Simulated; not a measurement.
## CaIrSi3

**What was measured.** From “Crystallographic and superconducting properties of the fully-gapped noncentrosymmetric 5d-electron superconductors CaMSi3 (M=Ir, Pt)”, 2010, arxiv:1006.4807, for a powder of CaIrSi3 at 100 K: lattice constant a 4.18327 ± 0.00002 Å; lattice constant c 9.87278 ± 0.00007 Å.

The computed numbers are results of PBE, scalar-relativistic (no spin polarisation) in a plane-wave PAW code at 420 eV, Γ-centred 10×10×10 mesh, 0.05 eV Gaussian smearing; PAW files: the program's generated set soft_2.

```
Ca Ir Si
1.0
    -2.10793    2.10793    4.95090
     2.10793   -2.10793    4.95090
     2.10793    2.10793   -4.95090
Ca Ir Si
1 1 3
Direct
  0.00001 0.00001 0.00000
  0.64709 0.64709 0.00000
  0.40861 0.40861 0.00000
  0.25921 0.75921 0.50000
  0.75921 0.25921 0.50000
```

The chain of runs began from a structure of the Materials Project database, expanded in volume; all values here are this work's own. Such entries can be computed or ordered models and not known phases.

The geometry was relaxed with PBE and stays fixed; the gap of the first row includes a band path, the others are on their meshes. A negative pressure means that the level wants a smaller cell.

```tsv
level	k-mesh	gap (eV)	P (GPa)	rough cost (core-min)
PBE	10×10×10	metal	0.0	–
```

One more run on this cell gave a gap of zero (metallic), a pressure of -2.1 GPa. Which level was it?
A. LDA (10×10×10)
B. PBE with spin–orbit coupling (10×10×10)
C. PBEsol (10×10×10)
D. r²SCAN (10×10×10, 500 eV)

D.

One more run on this cell gave a gap of zero (metallic), a pressure of -3.4 GPa. Which level was it?
A. PBE with spin–orbit coupling (10×10×10)
B. PBEsol (10×10×10)
C. LDA (10×10×10)
D. r²SCAN (10×10×10, 500 eV)

B.

The levels offered and not asked for:
```tsv
level	k-mesh	gap (eV)	P (GPa)	rough cost (core-min)
PBE with spin–orbit coupling	10×10×10	metal	-0.1	3
LDA	10×10×10	metal	-6.0	0.5
```

**Reading the ladder.**

To first order a pressure P at this geometry moves the equilibrium volume by ΔV/V ≈ P/B0, with B0 = 109 GPa from PBE's equation of state: r²SCAN −2.09/109.1 = −1.9 %, about 17.3 Å³/atom; PBEsol −3.40/109.1 = −3.1 %, about 17.0 Å³/atom; LDA −5.97/109.1 = −5.5 %, about 16.6 Å³/atom (from 17.60). These are estimates, not relaxations.

The pressures rise from LDA over PBEsol to PBE. The gradient terms favour an uneven density and so weaken the binding; PBEsol's are smaller than PBE's, and LDA has none.

**Against experiment.** Measured lattice constant a of CaIrSi3: 4.18327 Å (100 K; powder; “Crystallographic and superconducting properties of the fully-gapped noncentrosymmetric 5d-electron superconductors CaMSi3 (M=Ir, Pt)”, 2010, arxiv:1006.4807). This calculation gives 4.216 Å (+0.8 %). Measured lattice constant c of CaIrSi3: 9.87278 Å (100 K; powder; “Crystallographic and superconducting properties of the fully-gapped noncentrosymmetric 5d-electron superconductors CaMSi3 (M=Ir, Pt)”, 2010, arxiv:1006.4807). This calculation gives 9.902 Å (+0.3 %). The calculation is for a static lattice, without zero-point motion or thermal expansion.

The cell is a metal with an odd number of electrons, and spin polarisation wasn't tried.

Pressures are a third of the stress tensor's trace; costs are rough, on shared cores (Arm Neoverse V2).
